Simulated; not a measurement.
**Run times of several calculations on Ca2P2H4O9**

Cell: 34 atoms, space group P-1, a = 6.691 Å, b = 7.365 Å, c = 8.287 Å, α = 84.99°, β = 77.04°, γ = 72.73°.

All runs are DFT with the program on 1 thread of Intel Xeon 6975P-C (Granite Rapids) (x86_64; 48 cores open to the job, memory cap 3.0 GiB, no GPU), a shared host.

Problem. Rank the runs by wall time, shortest first.
A. relaxation of the ions, PBE, 420 eV, 3×3×3 k-points, smearing 0.02 eV
B. core holes on 4 sites, PBE, 420 eV, 3×3×3 k-points, fixed occupations
C. dielectric tensor by linear response, PBE, 420 eV, 3×3×3 k-points, fixed occupations

Solution. A (3.5 min, 1 GiB), B (5.4 min, 0.95 GiB), C (9.3 min, 2.1 GiB).
